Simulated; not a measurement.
**³⁹K fingerprints of the forms of K₂SO₄**

Level of theory: DFT, r2SCAN, plane waves and PAW, scalar-relativistic, 500 eV cutoff. Q(³⁹K) = 60.30 mb, I = 3/2. The cells come from the Materials Project (computed, not necessarily observed phases), with the atoms as given. Forces reach 0.3 eV/Å in them. Spin–orbit coupling is left out.

Problem. Rank the structures by their largest ³⁹K |C_Q|, smallest first.
A.
K2SO4
```cif
data_K2SO4
_symmetry_space_group_name_H-M 'Pnma'
_symmetry_Int_Tables_number 62
_cell_length_a 7.4296
_cell_length_b 5.7367
_cell_length_c 10.0158
_cell_angle_alpha 90.000
_cell_angle_beta 90.000
_cell_angle_gamma 90.000
loop_
_atom_site_label
_atom_site_type_symbol
_atom_site_symmetry_multiplicity
_atom_site_Wyckoff_symbol
_atom_site_fract_x
_atom_site_fract_y
_atom_site_fract_z
K1 K 4 c 0.5087 0.7500 0.2029
K5 K 4 c 0.1702 0.2500 0.0877
S S 4 c 0.7316 0.2500 0.0808
O13 O 8 d 0.2005 0.9605 0.8499
O21 O 4 c 0.8017 0.2500 0.9419
O25 O 4 c 0.9665 0.7500 0.5811
```
B.
K2SO4
Space group Cmcm (No. 63); a = 5.8858, b = 9.8769, c = 7.8667 Å.

```
site  Wyckoff  site symmetry       x       y       z
  K1       4c            m2m  0.5000  0.1904  0.7500
  K2       4a          2/m..  0.0000  0.0000  0.0000
   S       4c            m2m  0.5000  0.1521  0.2500
  O7       8g            ..m  0.2948  0.0644  0.2500
  O8       8f            m..  0.5000  0.2381  0.4031
```

Solution. A (1.42 MHz), B (2.09 MHz).

Cost: of two timed runs behind this (inputs of 14 to 28 atoms), the shorter took 44 s of wall time and the longer 1.8 min, on one thread of Arm Neoverse V1 or Arm Neoverse V2. Launch command: `dft run input.yaml --threads 1 --pin off --max-ram 2560MiB --backend cpu --events-out ev --progress --plain --runs-dir out`. The hosts were shared, so the times are rough. The program was a development build.
